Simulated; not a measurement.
# TiO₂: a line through an energy map

How does the energy of TiO₂ (I4_1/amd, No. 141; 6 atoms in the cell) vary with c/a of the conventional cell at fixed volume, at shift of O3 along [0 0 1] = −0.05 Å?

Method: DFT PBE+U, scalar-relativistic, plane waves, PAW.

16 further runs of the same task are left out: 16 set aside as unsound or not needed.

**Experimental background.**

**Q: What are the cell and the bond lengths?**

A: Anatase is tetragonal, space group I4₁/amd, with compiled cell edges a = 3.7842 Å and c = 9.5146 Å [6]. A compiled EXAFS result, taken at the Ti K edge, puts the six nearest oxygens at an average of 1.97 Å from titanium [7]; the shell in fact consists of four shorter and two slightly longer bonds. The handbook density of 3.84 g/cm³ [8] is a little over 1% below what this cell implies for stoichiometric TiO₂. The density therefore suits a rough check only.

**Q: Where does direct optical absorption set in?**

A: Ellipsometry at 20 K on an undoped single crystal shows a sharp peak at 3.79 eV for light polarized perpendicular to c, with an Urbach tail below it, and a broader feature at 4.61 eV [5]. For light polarized along c the peak is at 4.13 eV [5]. The 3.79 and 4.13 eV peaks stay in place in a crystal n-doped to 2 × 10¹⁹ cm⁻³ [5]. The source reports strongly bound excitons in anatase [5], so the 3.79 eV peak is not the direct quasiparticle gap, which lies higher by roughly 0.2 eV. The smallest gap is indirect and lies below the peak.

**Q: Where are the Raman lines?**

A: In a commercial powder with crystallites of about 200 nm, excited at 514.5 nm, the Eg modes are at 143.0 (at 298 K), 197.8 and 638.4 cm⁻¹, and the lower B1g mode is at 394.8 cm⁻¹, all at room temperature and within ±0.6 cm⁻¹ [2]. A single position, 516.1 cm⁻¹, is given for both A1g and the upper B1g mode [2], so it cannot test the splitting between them.

**Q: How do the infrared modes respond to strain?**

A: Single-crystal values quoted from earlier work put the two transverse Eu modes at 262.0 and 435 cm⁻¹, and the A2u mode at 367 cm⁻¹ [9]. Epitaxial films on (110) NdGaO₃, stretched in the plane and compressed along c, have lower Eu frequencies at room temperature. In a 20 nm film strained by 1.67% along a and 1.44% along b, the lower mode is at 242.7 or 244.6 cm⁻¹, depending on polarization, and the upper one at 425.8 or 424.9 cm⁻¹ [9]. In films of 80 and 100 nm, with strains of 0.8% or less, the lower mode lies between 252.8 and 257.3 cm⁻¹ [9]. The source regards the shifts in these two films as equal within error, and argues from the small Eu shifts that a dramatic softening of the A2u mode is unlikely [9].

**Q: What is its thermochemistry at room temperature?**

A: Compiled values give an enthalpy of formation from the elements of −224.6 kcal/mol at 298.15 K [1], a standard entropy of 49.9 J/(mol K) at 298 K [3] and a heat capacity Cp of 55.3 J/(mol K) at 298.15 K [4]. The enthalpy is too coarse a test for the energy difference between anatase and rutile, which is only a few kJ/mol.

Sources

[1] a printed reference work, on thermochemical properties of inorganic elements and compounds
[2] "Contactless Temperature Sensing at the Microscale Based on Titanium Dioxide Raman Thermometry" (2021, doi:10.3390/bios11040102)
[3] a printed reference work, on thermochemistry of titanium hydride, halides, oxides, carbide, nitride
[4] a printed reference work, on heat capacities of inorganic compounds
[5] "Strongly bound excitons in anatase TiO2 single crystals and nanoparticles" (2016, arXiv:1601.01244)
[6] a printed reference work, on octahedral connectivity and titanium dioxide polymorph structures
[7] a printed reference work, on structure of silica sonogels and aerogels
[8] a printed reference work, on physical properties and thermochemistry of common oxides
[9] "No clear evidence of ferroelectric order in tensile-strained anatase-TiO2 thin films grown on (110) NdGaO3 substrates" (2016, arXiv:1602.02571)

The runs below aren't set against these values.

## (1) Starting point

It takes space group I4_1/amd (No. 141, tetragonal). Conventional cell: a = 3.818 Å, b = 3.818 Å, c = 9.778 Å, α = 90.00°, β = 90.00°, γ = 90.00°. Around Ti (site symmetry -4m2) lie 6 O at 1.96 to 2.01 Å. Around O (site symmetry 2mm) lie 3 Ti at 1.96 to 2.01 Å.

Coordinates:

```cif
data_structure
_symmetry_space_group_name_H-M 'I4_1/amd:1'
_symmetry_Int_Tables_number 141
_cell_length_a 3.8177
_cell_length_b 3.8177
_cell_length_c 9.7776
_cell_angle_alpha 90.000
_cell_angle_beta 90.000
_cell_angle_gamma 90.000
_cell_volume 142.51
loop_
_atom_site_label
_atom_site_type_symbol
_atom_site_symmetry_multiplicity
_atom_site_Wyckoff_symbol
_atom_site_fract_x
_atom_site_fract_y
_atom_site_fract_z
_atom_site_occupancy
Ti1 Ti 4 a 0.00000 0.00000 0.00000 1
O1 O 8 e 0.00000 0.00000 0.20527 1
```

This cell was relaxed beforehand with the same method: volume 11.88 Å³/atom, gap on the mesh 2.65 eV.

## (2) Plan of the line

Atoms count from 1 in the order of the input.

The energy is mapped over a free internal coordinate and the cell.

- shift of O3 along [0 0 1], its symmetry partners moved as symmetry demands (measured in the relaxed cell): 7 values from −0.15 to 0.15 Å
- c/a of the conventional cell at fixed volume: 7 values from 2.049 to 3.073

Nothing else is relaxed (all other coordinates fixed). Energies count from the relaxed crystal. Points are written as (first, second).

## (3) The run at (−0.05 Å, 2.049)

input.yaml

```yaml
crystal:
  lattice:
    - [-2.0562453961, 2.0562453961, 4.2130411922]
    - [2.0562453961, -2.0562453961, 4.2130411922]
    - [2.0562453961, 2.0562453961, -4.2130411922]
  atoms:
    - { symbol: Ti, position: [0.0, 0.0, 0.0] }
    - { symbol: Ti, position: [0.75, 0.25, 0.5] }
    - { symbol: O, position: [0.2001545068, 0.2001545068, 0.0] }
    - { symbol: O, position: [0.9501545068, 0.4501545068, 0.5] }
    - { symbol: O, position: [0.5498454932, 0.0498454932, 0.5] }
    - { symbol: O, position: [0.7998454932, 0.7998454932, 0.0] }
basis:
  ecutwfc: 520.0
kpoints:
  mp_grid: { grid: [8, 8, 8] }
hamiltonian:
  xc: pbe
  hubbard: { sites: [{ species: Ti, l: d, u_eff: 4.0 }] }
scf:
  occupations: { method: gaussian, width: 0.05 }
output:
  forces: true
  stress: true
  eigenvalues: true
```

Run with:

```
> dft run input.yaml --threads 2 --pin off --max-ram 4096MiB --backend cpu --events-out ev --progress --plain --runs-dir out
```

The program printed, shortened:

```text
Warning: RAYON_NUM_THREADS=2 ignored (pool sized by the plan → 2); use --threads N
Ti: projections on atomic orbitals take those of the free atom [Ne] 3s2 3p6 3d2 4s2, of charge +0.00 (hamiltonian.pseudopotentials.projection_atoms); the dataset's partial waves leave at most 4.1e-7 of an orbital's norm unspanned inside its sphere
O: projections on atomic orbitals take those of the free atom [He] 2s2 2p4, of charge +0.00 (hamiltonian.pseudopotentials.projection_atoms); the dataset's partial waves leave at most 1.9e-8 of an orbital's norm unspanned inside its sphere
[...]
Pseudopotentials: kind: paw
Pseudopotential: Ti, paw, valence charge 12, recommended cutoff 420 eV (normal), Ti.paw
Pseudopotential: O, paw, valence charge 6, recommended cutoff 420 eV (normal), O.paw
Functional definition: PBE
[...]
Crystal: 6 atoms, lattice volume = 71.253 Å³
Basis set: ecut = 520 eV, 1919 PW (Γ), exchange–correlation on 80×80×80 points (8 copies of the dense FFT grid, shifted against one another)
Bands: 30, of which v1, the nominal top of the filled ones, is band 24 counted from 1 (23 counted from 0)
Symmetry: 16 space group operations
Space group: I41/amd (ITA 141), of the structure as read, at distance tolerance 4.1e-5 Å
k-points: 59 of 512
[...]
SCF iter   1: F=—  HF=-7269.183751 eV  |F-HF|=—  |Δ(HF+E_count)|=         —  Δρ=1.04e-1  dr2=7.53e0  ethr=3.10e-3  ⟨swp⟩=5.5  Hψ=7223  notcnv=0
[...]
SCF iter   9: F=-7267.446470 eV  HF=-7267.446470 eV  |F-HF|=2.15e-10  |Δ(HF+E_count)|=   3.43e-8  Δρ=1.30e-6  dr2=3.37e-10  ethr=2.08e-10  ⟨swp⟩=10.9  Hψ=8001  notcnv=0
[...]
SCF converged after 9 iterations
Free energy (F): -7267.446470 eV
[...]
E sigma→0 (E₀):  -7267.446470 eV
Fermi energy:    8.344902 eV
[...]
--- Forces (eV/Å), atoms counted from 1 ---
  atom   1  Ti    -0.00000000     0.00000000     0.00000000
  atom   2  Ti    -0.00000000     0.00000000     0.00000000
  atom   3  O      0.00000000     0.00000000     7.16873259
  atom   4  O     -0.00000000     0.00000000     7.16873259
  atom   5  O      0.00000000     0.00000000    -7.16873259
  atom   6  O      0.00000000     0.00000000    -7.16873259
[...]
--- Stress (GPa, compression-positive) ---
       -5.271169       0.000000       0.000000
        0.000000      -5.271169      -0.000000
       -0.000000      -0.000000     105.935587
  P = ⅓ Tr σ = 31.7977 GPa (317.977 kbar)
--- Band table (eV; the first three rows and the last of 59) ---
[...]
Occupation matrices written to <dir>
```

Run time: 20 s. Hardware: 2 threads of Intel Xeon at 2.50GHz (Skylake/Cascade Lake), shared host; peak memory 0.6 GiB.

That is 572 meV/atom from the zero.

## (4) Grid point (−0.05 Å, 2.220)

input.yaml: that of step 3 with these lines changed.

```diff
@@ -2,5 +2,5 @@
   lattice:
-    - [-2.0562453961, 2.0562453961, 4.2130411922]
-    - [2.0562453961, -2.0562453961, 4.2130411922]
-    - [2.0562453961, 2.0562453961, -4.2130411922]
+    - [-2.0021208653, 2.0021208653, 4.4439074726]
+    - [2.0021208653, -2.0021208653, 4.4439074726]
+    - [2.0021208653, 2.0021208653, -4.4439074726]
   atoms:
```

Run with:

```
> dft run input.yaml --threads 2 --pin off --max-ram 4096MiB --backend cpu --events-out ev --progress --plain --runs-dir out
```

The program printed, shortened:

```text
Warning: RAYON_NUM_THREADS=2 ignored (pool sized by the plan → 2); use --threads N
Ti: projections on atomic orbitals take those of the free atom [Ne] 3s2 3p6 3d2 4s2, of charge +0.00 (hamiltonian.pseudopotentials.projection_atoms); the dataset's partial waves leave at most 4.1e-7 of an orbital's norm unspanned inside its sphere
O: projections on atomic orbitals take those of the free atom [He] 2s2 2p4, of charge +0.00 (hamiltonian.pseudopotentials.projection_atoms); the dataset's partial waves leave at most 1.9e-8 of an orbital's norm unspanned inside its sphere
[...]
[... 4 set-up lines as earlier in the session ...]
[...]
Crystal: 6 atoms, lattice volume = 71.253 Å³
[...]
SCF iter   9: F=-7269.452799 eV  HF=-7269.452799 eV  |F-HF|=5.18e-11  |Δ(HF+E_count)|=   2.05e-9  Δρ=5.74e-7  dr2=7.99e-11  ethr=1.33e-10  ⟨swp⟩=3.0  Hψ=6116  notcnv=0
[...]
SCF converged after 9 iterations
Free energy (F): -7269.452799 eV
[...]
E sigma→0 (E₀):  -7269.452799 eV
Fermi energy:    8.216534 eV
[...]
--- Forces (eV/Å), atoms counted from 1 ---
  atom   1  Ti     0.00000000     0.00000000     0.00000000
  atom   2  Ti     0.00000000    -0.00000000     0.00000000
  atom   3  O     -0.00000000     0.00000000     3.93644739
  atom   4  O      0.00000000    -0.00000000     3.93644739
  atom   5  O      0.00000000     0.00000000    -3.93644739
  atom   6  O      0.00000000    -0.00000000    -3.93644739
[...]
--- Stress (GPa, compression-positive) ---
       -4.317009       0.000000       0.000000
        0.000000      -4.317009       0.000000
       -0.000000      -0.000000      56.774689
  P = ⅓ Tr σ = 16.0469 GPa (160.469 kbar)
--- Band table (eV; the first three rows and the last of 59) ---
[...]
Occupation matrices written to <dir>
```

Wall time 17 s (2 threads of Intel Xeon at 2.50GHz (Skylake/Cascade Lake), shared host); peak memory 0.61 GiB.

That is 237 meV/atom from the zero.

## (5) Grid point (−0.05 Å, 2.390)

input.yaml: that of step 4 with these lines changed.

```diff
@@ -2,5 +2,5 @@
   lattice:
-    - [-2.0021208653, 2.0021208653, 4.4439074726]
-    - [2.0021208653, -2.0021208653, 4.4439074726]
-    - [2.0021208653, 2.0021208653, -4.4439074726]
+    - [-1.953252267, 1.953252267, 4.669054219]
+    - [1.953252267, -1.953252267, 4.669054219]
+    - [1.953252267, 1.953252267, -4.669054219]
   atoms:
```

Run with:

```
> dft run input.yaml --threads 2 --pin off --max-ram 4096MiB --backend cpu --events-out ev --progress --plain --runs-dir out
```

The program printed, shortened:

```text
[...]
SCF converged after 9 iterations
Free energy (F): -7270.424319 eV
[...]
E sigma→0 (E₀):  -7270.424319 eV
Fermi energy:    8.295405 eV
[...]
--- Forces (eV/Å), atoms counted from 1 ---
  atom   1  Ti     0.00000000     0.00000000     0.00000000
  atom   2  Ti     0.00000000    -0.00000000     0.00000000
  atom   3  O      0.00000000     0.00000000     2.02155752
  atom   4  O      0.00000000    -0.00000000     2.02155752
  atom   5  O      0.00000000     0.00000000    -2.02155752
  atom   6  O      0.00000000    -0.00000000    -2.02155752
[...]
--- Stress (GPa, compression-positive) ---
       -2.556277      -0.000000       0.000000
       -0.000000      -2.556277       0.000000
       -0.000000      -0.000000      26.682190
  P = ⅓ Tr σ = 7.1899 GPa (71.899 kbar)
--- Band table (eV; the first three rows and the last of 59) ---
[...]
Occupation matrices written to <dir>
```

It took 20 s on 2 threads of Intel Xeon at 2.50GHz (Skylake/Cascade Lake), shared host; peak memory 0.64 GiB.

That is 75 meV/atom from the zero.

## (6) Grid point (−0.05 Å, 2.561)

input.yaml: that of step 5 with these lines changed.

```diff
@@ -2,5 +2,5 @@
   lattice:
-    - [-1.953252267, 1.953252267, 4.669054219]
-    - [1.953252267, -1.953252267, 4.669054219]
-    - [1.953252267, 1.953252267, -4.669054219]
+    - [-1.9088507715, 1.9088507715, 4.8887928505]
+    - [1.9088507715, -1.9088507715, 4.8887928505]
+    - [1.9088507715, 1.9088507715, -4.8887928505]
   atoms:
```

Run with:

```
> dft run input.yaml --threads 2 --pin off --max-ram 4096MiB --backend cpu --events-out ev --progress --plain --runs-dir out
```

The program printed, shortened:

```text
Warning: RAYON_NUM_THREADS=2 ignored (pool sized by the plan → 2); use --threads N
[...]
Ti: projections on atomic orbitals take those of the free atom [Ne] 3s2 3p6 3d2 4s2, of charge +0.00 (hamiltonian.pseudopotentials.projection_atoms); the dataset's partial waves leave at most 4.1e-7 of an orbital's norm unspanned inside its sphere
O: projections on atomic orbitals take those of the free atom [He] 2s2 2p4, of charge +0.00 (hamiltonian.pseudopotentials.projection_atoms); the dataset's partial waves leave at most 1.9e-8 of an orbital's norm unspanned inside its sphere
[...]
[... 4 set-up lines as earlier in the session ...]
[...]
Crystal: 6 atoms, lattice volume = 71.253 Å³
[...]
SCF iter   9: F=-7270.795954 eV  HF=-7270.795954 eV  |F-HF|=3.92e-8  |Δ(HF+E_count)|=   3.47e-7  Δρ=5.23e-6  dr2=2.04e-8  ethr=2.08e-10  ⟨swp⟩=9.0  Hψ=8583  notcnv=0
[...]
SCF converged after 9 iterations
Free energy (F): -7270.795954 eV
[...]
E sigma→0 (E₀):  -7270.795954 eV
Fermi energy:    8.376399 eV
[...]
--- Forces (eV/Å), atoms counted from 1 ---
  atom   1  Ti     0.00000000     0.00000000    -0.00000000
  atom   2  Ti    -0.00000000     0.00000000     0.00000000
  atom   3  O      0.00000000    -0.00000000     0.83659672
  atom   4  O     -0.00000000    -0.00000000     0.83659672
  atom   5  O      0.00000000    -0.00000000    -0.83659672
  atom   6  O      0.00000000    -0.00000000    -0.83659672
[...]
--- Stress (GPa, compression-positive) ---
        0.205755      -0.000000       0.000000
       -0.000000       0.205755      -0.000000
        0.000000      -0.000000       8.432370
  P = ⅓ Tr σ = 2.9480 GPa (29.480 kbar)
--- Band table (eV; the first three rows and the last of 59) ---
[...]
Occupation matrices written to <dir>
```

Run time: 20 s. Hardware: 2 threads of Intel Xeon at 2.50GHz (Skylake/Cascade Lake), shared host; peak memory 0.58 GiB.

Energy on the map's scale: 13 meV/atom.

## (7) Grid point (−0.05 Å, 2.903)

input.yaml: that of step 6 with these lines changed.

```diff
@@ -2,5 +2,5 @@
   lattice:
-    - [-1.9088507715, 1.9088507715, 4.8887928505]
-    - [1.9088507715, -1.9088507715, 4.8887928505]
-    - [1.9088507715, 1.9088507715, -4.8887928505]
+    - [-1.8308501506, 1.8308501506, 5.3142256471]
+    - [1.8308501506, -1.8308501506, 5.3142256471]
+    - [1.8308501506, 1.8308501506, -5.3142256471]
   atoms:
```

Run with:

```
> dft run input.yaml --threads 2 --pin off --max-ram 4096MiB --backend cpu --events-out ev --progress --plain --runs-dir out
```

The program printed, shortened:

```text
Warning: RAYON_NUM_THREADS=2 ignored (pool sized by the plan → 2); use --threads N
[...]
Ti: projections on atomic orbitals take those of the free atom [Ne] 3s2 3p6 3d2 4s2, of charge +0.00 (hamiltonian.pseudopotentials.projection_atoms); the dataset's partial waves leave at most 4.1e-7 of an orbital's norm unspanned inside its sphere
O: projections on atomic orbitals take those of the free atom [He] 2s2 2p4, of charge +0.00 (hamiltonian.pseudopotentials.projection_atoms); the dataset's partial waves leave at most 1.9e-8 of an orbital's norm unspanned inside its sphere
[...]
[... 4 set-up lines as earlier in the session ...]
[...]
Crystal: 6 atoms, lattice volume = 71.253 Å³
[...]
SCF iter   9: F=-7270.602429 eV  HF=-7270.602429 eV  |F-HF|=2.23e-8  |Δ(HF+E_count)|=   1.31e-7  Δρ=4.52e-6  dr2=1.59e-8  ethr=2.08e-10  ⟨swp⟩=8.8  Hψ=8393  notcnv=0
[...]
SCF converged after 9 iterations
Free energy (F): -7270.602429 eV
[...]
E sigma→0 (E₀):  -7270.602429 eV
Fermi energy:    8.528948 eV
[...]
--- Forces (eV/Å), atoms counted from 1 ---
  atom   1  Ti     0.00000000     0.00000000     0.00000000
  atom   2  Ti    -0.00000000     0.00000000     0.00000000
  atom   3  O      0.00000000     0.00000000    -0.43149098
  atom   4  O      0.00000000    -0.00000000    -0.43149098
  atom   5  O     -0.00000000     0.00000000     0.43149098
  atom   6  O      0.00000000     0.00000000     0.43149098
[...]
--- Stress (GPa, compression-positive) ---
        8.443201       0.000000       0.000000
        0.000000       8.443201       0.000000
       -0.000000       0.000000      -7.718018
  P = ⅓ Tr σ = 3.0561 GPa (30.561 kbar)
--- Band table (eV; the first three rows and the last of 59) ---
[...]
Occupation matrices written to <dir>
```

Run time: 21 s. Hardware: 2 threads of Intel Xeon at 2.50GHz (Skylake/Cascade Lake), shared host; peak memory 0.58 GiB.

On the map this point reads 46 meV/atom.

## (8) The run at (−0.05 Å, 3.073)

input.yaml: that of step 7 with these lines changed.

```diff
@@ -2,5 +2,5 @@
   lattice:
-    - [-1.8308501506, 1.8308501506, 5.3142256471]
-    - [1.8308501506, -1.8308501506, 5.3142256471]
-    - [1.8308501506, 1.8308501506, -5.3142256471]
+    - [-1.7963055501, 1.7963055501, 5.5205858472]
+    - [1.7963055501, -1.7963055501, 5.5205858472]
+    - [1.7963055501, 1.7963055501, -5.5205858472]
   atoms:
```

Run with:

```
> dft run input.yaml --threads 2 --pin off --max-ram 4096MiB --backend cpu --events-out ev --progress --plain --runs-dir out
```

The program printed, shortened:

```text
[...]
SCF converged after 9 iterations
Free energy (F): -7270.269773 eV
[...]
E sigma→0 (E₀):  -7270.269773 eV
Fermi energy:    8.620947 eV
[...]
--- Forces (eV/Å), atoms counted from 1 ---
  atom   1  Ti    -0.00000000    -0.00000000     0.00000000
  atom   2  Ti     0.00000000    -0.00000000     0.00000000
  atom   3  O      0.00000000     0.00000000    -0.77816772
  atom   4  O      0.00000000     0.00000000    -0.77816772
  atom   5  O      0.00000000     0.00000000     0.77816772
  atom   6  O      0.00000000     0.00000000     0.77816772
[...]
--- Stress (GPa, compression-positive) ---
       13.377653       0.000000       0.000000
        0.000000      13.377653       0.000000
       -0.000000       0.000000      -9.275482
  P = ⅓ Tr σ = 5.8266 GPa (58.266 kbar)
--- Band table (eV; the first three rows and the last of 59) ---
[...]
Occupation matrices written to <dir>
```

Wall time 18 s (2 threads of Intel Xeon at 2.50GHz (Skylake/Cascade Lake), shared host); peak memory 0.59 GiB.

On the map this point reads 101 meV/atom.

## (9) Results

| c/a of the conventional cell at fixed volume | step | energy (meV/atom) | slope (meV/atom per unit) | pressure (GPa) | band gap on the k-mesh (eV) | largest force on an atom (eV/Å) |
| --- | --- | --- | --- | --- | --- | --- |
| 2.049 | 3 | 572 | −2682 | 31.8 | 2.81 | 7.2 |
| 2.220 | 4 | 237 | −1360 | 16.0 | 2.98 | 3.9 |
| 2.390 | 5 | 75 | −604 | 7.2 | 2.84 | 2.0 |
| 2.561 | 6 | 13 | −159 | 2.9 | 2.78 | 0.8 |
| 2.732 | – | 11 | 112 | 1.9 | 2.84 | 0.1 |
| 2.903 | 7 | 46 | 275 | 3.1 | 2.85 | 0.4 |
| 3.073 | 8 | 101 | 364 | 5.8 | 2.90 | 0.8 |

Energies count from the relaxed crystal. Rows without a step come from runs not printed here or follow by symmetry. Slopes come from the forces (and the stress, where the cell changes), not from differences of energies.

**Reading.** The lowest point of the line is at 2.732, 11 meV/atom from the zero. Energies and slopes round the minimum, fitted together, put the minimum at 2.6508, with a curvature of about 1600 meV/atom per (unit)². The highest point computed, at 2.049, lies 560 meV/atom above the lowest. This is one cut through a surface in two coordinates; the map's lowest point lies off it. With the other coordinates free, the energies away from the reference would be the same or lower.
